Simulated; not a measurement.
## YAs: relaxation of cell and atoms

These are results of DFT, PBE, all-electron LAPW, scalar-relativistic, not measurements.

Command: `dft run input.yaml --threads 1 --pin off --max-ram 2048MiB --backend cpu --events-out ev --progress --plain --runs-dir out` The run took 29 s on 1 thread of Arm Neoverse V1 (shared host).

```yaml
crystal:
  lattice:
    - [0.0, 2.905, 2.905]
    - [2.905, 0.0, 2.905]
    - [2.905, 2.905, 0.0]
  atoms:
    - { symbol: "Y", position: [0.5, 0.5, 0.5] }
    - { symbol: As, position: [0.0, 0.0, 0.0] }
kpoints:
  mp_grid: { grid: [10, 10, 10] }
scf:
  occupations: { method: fermi_dirac, width: 0.05 }
hamiltonian:
  xc: pbe
  pseudopotentials: { kind: all_electron, lapw: { basis_error: 0.001 } }
output:
  forces: true
  stress: true
relax:
  f_tol: 0.005
  max_steps: 80
  cell: {}
```

The cell comes from COD entry 7222977, which wasn't checked; take it as a given geometry. It differs from other determinations.

Each frame lists the cell vectors (Å), then Cartesian positions (Å); symmetry keeps all forces zero. Free energies count from the first step, -153646.3838 eV.

The walk took 4 evaluations in all; steps that aren't listed are left out.

Step 1: E = 0.0 meV, P = 0.62 GPa

```
cell 0.0000 2.9050 2.9050 2.9050 0.0000 2.9050 2.9050 2.9050 0.0000
Y     2.9050    2.9050    2.9050
As    0.0000    0.0000    0.0000
```

Step 2: E = +0.1 meV, P = -0.65 GPa, step rejected

```
cell 0.0000 2.9213 2.9213 2.9213 0.0000 2.9213 2.9213 2.9213 0.0000
Y     2.9213    2.9213    2.9213
As    0.0000    0.0000    0.0000
```

Question: How does the relaxation end?

Answer: It converges, with a = 5.826 Å, b = 5.826 Å, c = 5.826 Å, α = 90.00°, β = 90.00°, γ = 90.00° (conventional cell, space group Fm-3m). The last solve (on a basis chosen afresh for the final cell, so its energy is not quite comparable) gives E = -0.8 meV, P = -0.01 GPa:
```
cell 0.0000 2.9129 2.9129 2.9129 0.0000 2.9129 2.9129 2.9129 0.0000
Y     2.9129    2.9129    2.9129
As    0.0000    0.0000    0.0000
```
